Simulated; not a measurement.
The system is Ti3Nb.

```
CELL_PARAMETERS angstrom
-1.97757 1.97757 4.49151
1.97757 -1.97757 4.49151
1.97757 1.97757 -4.49151
ATOMIC_POSITIONS crystal
Nb 0.00000 0.00000 0.00000
Ti 0.50000 0.50000 0.00000
Ti 0.25000 0.75000 0.50000
Ti 0.75000 0.25000 0.50000
```

The cell comes from a database or a generator and needn't be the stable form of this composition.

Program: an electronic-structure code. Alike in all runs: task band structure; potentials or basis all-electron LAPW, scalar-relativistic; no spin polarisation; cell as given; k mesh 9 × 9 × 9; smearing fermi-dirac 0.05 eV; basis error allowed 0.002 eV/atom.

Order these runs on this cell by their pressure, lowest first.
A. level LDA; cutoff (eV) 216
B. level r2SCAN; cutoff (eV) 217
C. level PBEsol; cutoff (eV) 216

A (-9.2 GPa), C (-5.0 GPa), B (-0.8 GPa).

Wall-clock times with 4 atoms in the input: PBEsol band structure, 35 s; LDA band structure, 37 s; r2SCAN band structure, 40 s. They ran on 2 threads of Arm Neoverse V1. This isn't a like-for-like benchmark. The hosts were shared, and the program was a development build.
